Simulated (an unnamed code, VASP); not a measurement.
## One calculation of MgF2, two programs

```
Mg F
1.0
     3.17861    0.00000    0.00000
     0.00000    1.38647    3.42427
     0.00000   -1.38647    3.42427
Mg F
1 2
Direct
  0.50000 0.98712 0.98712
  0.50000 0.70012 0.70012
  0.00000 0.43776 0.43776
```

Change from the starting cell: volume scaled by 0.94.

Alike in both runs: task single point; functional PBE; k mesh 8 × 10 × 10; occupations fermi-dirac, width 0.05 eV; no spin polarisation.

|  | VASP | unnamed code |
| --- | --- | --- |
| version | VASP 6.6.1 | unnamed code |
| potentials or method | VASP PAW PBE potentials, release 64 (Mg, F) | unnamed-code PAW |
| plane-wave cutoff (eV) | 520 | 420 |
| valence electrons in the cell | 16 | 24 |

|  | VASP | unnamed code | unnamed code less VASP |
| --- | --- | --- | --- |
| gap on the k mesh at the Fermi level (eV) | 6.02 | 6.07 | +0.049 |
| least direct gap on the mesh (eV) | 6.60 | 6.65 | +0.047 |
| pressure (GPa) | 6.3 | 7.2 | +0.92 |
| largest component of the traceless stress (GPa) | 1.27 | 1.29 | +0.025 |
| rms of the force components (eV/Å) | 0.075 | 0.079 | +0.0042 |

Atom by atom the forces differ by 0.006 eV/Å (rms over components). The functional is the same, so the differences come from potentials, cutoffs and numerics. The two sets of potentials don't hold the same shells in valence.

Caveats: the pressure holds a Pulay correction of +0.8 GPa for the finite cutoff (unnamed code). A k mesh can miss the band edges.

How long it took:

- unnamed code: 3.4 s of wall time on 2 threads of an Arm Neoverse V1, started by `dft run input.yaml --threads 2 --pin off --max-ram 5120MiB --backend cpu --events-out ev --progress --plain --runs-dir out`.

Each time is that of a single run on a host shared with other jobs, which can slow it. A run may also have computed things that aren't shown. The unnamed code was a development build. These times show the scale of the cost.
